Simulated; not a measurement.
What a change of settings does to a run on RbBr

The cell is COD entry 1010048, as deposited and not checked against the literature; nothing was relaxed. It is an old determination, and later ones may differ. The listed cell was then made from it by scaling, straining or moving an atom.

First run: DFT, r2SCAN, all-electron LAPW, scalar-relativistic.

Command: `dft run input.yaml --threads 1 --pin off --max-ram 2048MiB --backend cpu --events-out ev --progress --plain --runs-dir out` The run took 6.4 s on 1 thread of Arm Neoverse V1, with other jobs on the host, peak memory 0.3 GiB.

```yaml
crystal:
  lattice:
    - [0.0, 3.4726038566, 3.4726038566]
    - [3.4726038566, 0.0, 3.4726038566]
    - [3.4726038566, 3.4726038566, 0.0]
  atoms:
    - { symbol: Rb, position: [0.0, 0.0, 0.0] }
    - { symbol: Br, position: [0.5, 0.5, 0.5] }
kpoints:
  mp_grid: { grid: [7, 7, 7] }
scf:
  occupations: { method: fermi_dirac, width: 0.03 }
hamiltonian:
  xc: r2scan
  pseudopotentials: { kind: all_electron, lapw: { basis_error: 0.001 } }
output:
  forces: true
  stress: true
  eigenvalues: true
```

Result: converged; pressure -0.12 GPa; gap on the k mesh 4.87 eV (the mesh can miss the band edges); 7 SCF iterations.

The input is then changed:

```diff
@@ -11,7 +11,9 @@
 scf:
   occupations: { method: fermi_dirac, width: 0.03 }
+  mixing: { preconditioner: local_kerker }
 hamiltonian:
   xc: r2scan
   pseudopotentials: { kind: all_electron, lapw: { basis_error: 0.001 } }
+  dispersion: d3bjatm
 output:
   forces: true
```

(1) What does the second run give?

## Answers

(1) It converged; pressure -0.42 GPa; gap on the k mesh 4.87 eV (the mesh can miss the band edges); 9 SCF iterations.
